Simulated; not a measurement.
## Stationary points along a deformation path in MoPt

Computed with an electronic-structure code, DFT PBE, scalar-relativistic, plane waves, PAW. Settings: plane waves to 420 eV, k-mesh 21×21×12 (Γ-centred), Gaussian smearing 0.15 eV. Spin–orbit coupling is left out, which can shift energies with elements as heavy as these. No spin polarisation. Energies are free energies at this smearing, counted from the undisturbed cell; pressure is positive in compression.

The undisturbed cell (as given, not relaxed at this level; it stands at -1.8 GPa, and it needn't be the usual structure):

```
Mo Pt
1.0
     2.82147    0.00000    0.00000
    -1.41074    2.44347    0.00000
     0.00000    0.00000    4.52709
Mo Pt
1 1
Cartesian
  1.4107 0.8145 0.0000
  0.0000 1.6290 2.2635
```

At fixed volume and fractional coordinates, lengths along (0.000, 0.000, 1.000) are scaled against those across it; ρ is that ratio over its starting value. V = 15.605 Å³/atom. Δσ is the stress along the axis less the mean stress across it (compression positive).

```
    ρ  ΔE (meV/atom)  Δσ (GPa) space group
0.850          225.2     33.43        P-6m2
0.920           72.9     23.55        P-6m2
0.960           21.0     13.58        P-6m2
1.000            0.0      2.06        P-6m2
1.050           16.8    -12.63        P-6m2
1.100           74.2    -25.10        P-6m2
1.200          274.6    -45.70        P-6m2
```

Problem. How does the stress give the slope of the energy, and where is the energy stationary?

Solution. Along the path d ln(length) is 2/3 d ln ρ on the axis and −1/3 d ln ρ across it, so dE/d ln ρ = −(2/3) V Δσ: the energy falls with ρ where Δσ is positive. Δσ vanishes or changes sign between ρ = 1.000 and 1.050, a minimum (near 1.01 by linear interpolation). Pairs of stationary points between two samples would go unseen, and could change a minimum read from distant neighbours into a maximum.

Problem. Integrate that slope from ρ = 1 to 1.200 by the trapezoid rule.

Solution. With V/N in Å³ and 1 eV/Å³ = 160.2 GPa the slopes at ρ = 1.000, 1.050, 1.100, 1.200 are -134, 820, 1630, 2968 meV/atom per unit of ln ρ. The steps add 16.7 + 57.0 + 200.0 = 273.7 meV/atom, against 274.6 from the energies; the trapezoid rule misses the curvature of the slope within each step.

In a metal these slopes depend on the k mesh and the smearing.

Cost: 7 of the runs behind this (PBE single point; inputs of 2 atoms) needed 12 to 14 s of wall time each (median 13 s), on one thread (processor not recorded). The program was a development build.
